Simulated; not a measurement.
# Cr (P6_3/mmc): equation of state

Aim: energy against volume of Cr in PBEsol, for its equilibrium volume and stiffness.

Program: an electronic-structure code. These are calculated values, not measurements. Logs are shortened: lines on timing, memory, paths and dates and some standing lists are left out, and cuts for length are marked.

### Step 1. Starting point

It takes space group P6_3/mmc (No. 194, hexagonal). The conventional cell has a = 2.714 Å, b = 2.714 Å, c = 4.410 Å, α = 90.00°, β = 90.00°, γ = 120.00°. Cr (site symmetry -6m2) has 12 Cr at 2.71 Å as nearest neighbours.

This isn't the form of Cr at room conditions, which is bcc.

### Step 2. Equation of state, PBEsol, collinear spin, ferromagnetic start

Potentials or basis: all-electron LAPW, scalar-relativistic.

This step only gathers the single runs of the series.

Results:

| Property | Result |
| --- | --- |
| Equilibrium volume | 12.76 Å³/atom (rough: see the caveat) |
| Bulk modulus at fixed shape and positions | 838 GPa (rough) |

Energy against volume, from the lowest point:
| volume (Å³/atom) | energy (meV/atom) |
| --- | --- |
| 13.222 | 0.00 |
| 13.503 | 48.57 |
| 13.784 | 100.42 |
| 14.066 | 155.42 |
| 14.347 | 211.97 |
| 14.628 | 257.65 |
| 14.910 | 291.42 |

Caveat: the fit is doubtful: noisy points or a state that changes with volume; the minimum lies near or beyond the end of the volumes run; the cell was scaled at fixed shape and fractional positions, which overstates the stiffness of a crystal with free parameters, most of all of layers and chains; the starting moments weren't kept.

Run time: the PBEsol equation of state behind this (2 atoms in its input) needed 4.8 min (wall time) on 2 threads of AMD EPYC 9R45 (Zen 5). The host was shared, so the time is rough. The program was a development build.
